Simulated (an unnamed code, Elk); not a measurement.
**Bands of SnO2**

```yaml
crystal:
  lattice:
    - [4.73735, 0.00000, 0.00000]
    - [0.00000, 4.73735, 0.00000]
    - [0.00000, 0.00000, 3.18640]
  atoms:
    - { symbol: Sn, position: [0.00000, 0.00000, 0.00000] }
    - { symbol: Sn, position: [0.50000, 0.50000, 0.50000] }
    - { symbol: O, position: [0.30562, 0.30562, 0.00000] }
    - { symbol: O, position: [0.19438, 0.80562, 0.50000] }
    - { symbol: O, position: [0.69438, 0.69438, 0.00000] }
    - { symbol: O, position: [0.80562, 0.19438, 0.50000] }
```

Atom numbers follow the list: Sn1, Sn2, O3, O4, O5, O6.

The cell comes from COD entry 2101853, which wasn't checked; take it as a given geometry.

Spin–orbit coupling is left out, though it moves levels of the heavy atoms by tenths of an eV or more.

All numbers below come from DFT, TB-mBJ exchange potential with LDA correlation, all-electron APW+lo, Dirac cores, scalar-relativistic bands in Elk 11.2.3 with local patches.

Numerical set-up: a Γ-centred 4×4×6 k mesh, Fermi–Dirac smearing of 0.0272 eV, R·Kmax = 7.5 on the mean sphere radius, lmax = 10, no spin polarisation; the unnamed code's LAPW agrees with Elk's plain run of this crystal within 0.15 eV in the gap (where the two part, Elk's levels and gaps are left out).

Points in fractions of the reciprocal vectors of this cell: Γ (0, 0, 0), X (0, 0.5, 0), M (0.5, 0.5, 0), Z (0, 0, 0.5), R (0, 0.5, 0.5), A (0.5, 0.5, 0.5). The path runs Γ–X–M–Γ–Z–R–A–Z–X. Energies are in eV from the top of the valence band; (×n) counts levels within 4 meV of each other, which need not be degenerate by symmetry.

**Question.** Metal or insulator at this level of theory?

**Answer.** An insulator or semiconductor: gap 3.11 eV, direct at Γ.

**Question.** Tabulate bands 28 to 35, counted from the lowest band of the run, along the path.

**Answer.** 
| k (1/Å) | point | band 28 | band 29 | band 30 | band 31 | band 32 | band 33 | band 34 | band 35 |
| --- | --- | --- | --- | --- | --- | --- | --- | --- | --- |
| 0.00 | Γ | -1.07 | -1.07 | -0.70 | -0.70 | 0.00 | 3.11 | 8.19 | 8.54 |
| 0.22 |  | -1.06 | -1.06 | -1.05 | -0.68 | -0.11 | 3.65 | 7.88 | 8.68 |
| 0.44 |  | -1.48 | -1.04 | -1.01 | -0.63 | -0.36 | 4.83 | 7.20 | 9.04 |
| 0.66 | X | -1.74 | -1.02 | -1.02 | -0.55 | -0.55 | 6.12 | 6.12 | 9.35 |
| 0.88 |  | -1.73 | -1.05 | -1.05 | -0.62 | -0.62 | 6.24 | 6.24 | 9.42 |
| 1.11 |  | -1.70 | -1.10 | -1.10 | -0.76 | -0.76 | 6.49 | 6.49 | 9.54 |
| 1.33 | M | -1.68 | -1.13 | -1.13 | -0.83 | -0.83 | 6.61 | 6.61 | 9.58 |
| 1.56 |  | -1.57 | -1.12 | -1.08 | -0.81 | -0.70 | 6.12 | 6.82 | 9.48 |
| 1.80 |  | -1.44 | -1.10 | -1.02 | -0.75 | -0.41 | 4.96 | 7.32 | 9.16 |
| 2.03 |  | -1.08 | -1.08 | -1.03 | -0.71 | -0.12 | 3.71 | 7.86 | 8.74 |
| 2.26 | Γ | -1.07 | -1.07 | -0.70 | -0.70 | 0.00 | 3.11 | 8.19 | 8.54 |
| 2.51 |  | -1.54 | -1.54 | -0.67 | -0.67 | -0.11 | 3.88 | 8.48 | 9.15 |
| 2.76 |  | -2.33 | -2.18 | -0.76 | -0.76 | -0.43 | 5.42 | 8.89 | 10.57 |
| 3.00 |  | -2.54 | -1.92 | -0.98 | -0.98 | -0.88 | 6.91 | 8.75 | 11.17 |
| 3.25 | Z | -2.31 | -1.41 | -1.41 | -1.14 | -1.14 | 8.03 | 8.03 | 11.88 |
| 3.47 |  | -1.81 | -1.33 | -1.33 | -1.10 | -1.10 | 8.08 | 8.08 | 11.35 |
| 3.69 |  | -1.51 | -1.09 | -1.09 | -0.82 | -0.82 | 8.21 | 8.21 | 10.54 |
| 3.91 | R | -1.50 | -0.97 | -0.97 | -0.60 | -0.60 | 8.31 | 8.31 | 10.15 |
| 4.13 |  | -1.37 | -0.93 | -0.93 | -0.74 | -0.74 | 7.77 | 7.77 | 10.61 |
| 4.36 |  | -1.44 | -0.90 | -0.90 | -0.84 | -0.84 | 7.05 | 7.05 | 11.10 |
| 4.58 | A | -2.08 | -0.83 | -0.83 | -0.78 | -0.78 | 6.77 | 6.77 | 11.22 |
| 4.81 |  | -1.10 | -0.93 | -0.91 | -0.88 | -0.83 | 7.00 | 7.17 | 10.78 |
| 5.05 |  | -1.10 | -1.09 | -1.08 | -0.95 | -0.85 | 7.49 | 8.10 | 10.13 |
| 5.28 |  | -1.47 | -1.32 | -1.30 | -1.14 | -1.09 | 7.89 | 8.23 | 10.84 |
| 5.51 | Z | -2.31 | -1.41 | -1.41 | -1.14 | -1.14 | 8.03 | 8.03 | 11.88 |
| 5.75 |  | -2.13 | -1.76 | -1.04 | -1.00 | -0.97 | 7.20 | 8.63 | 11.16 |
| 5.99 |  | -1.84 | -1.76 | -0.88 | -0.78 | -0.57 | 6.32 | 8.77 | 10.98 |
| 6.23 |  | -1.60 | -1.42 | -0.89 | -0.74 | -0.41 | 5.70 | 8.12 | 10.28 |
| 6.46 |  | -1.46 | -1.21 | -1.15 | -0.64 | -0.47 | 5.63 | 7.04 | 9.56 |
| 6.70 | X | -1.74 | -1.02 | -1.02 | -0.55 | -0.55 | 6.12 | 6.12 | 9.35 |

**Question.** What is the character of the state at the top of the valence band on the path?

**Answer.** O p 72 % inside the spheres, with 28 % between them (or in higher l).

**Question.** What is the character of the state at the bottom of the conduction band on the path?

**Answer.** Sn s 37 %, O s 23 % inside the spheres, with 38 % between them (or in higher l).

Wall times with 6 atoms in the input: unnamed code, 96 s on 2 threads of Arm Neoverse V2. The hosts were shared, so the times are rough. The unnamed code was a development build.
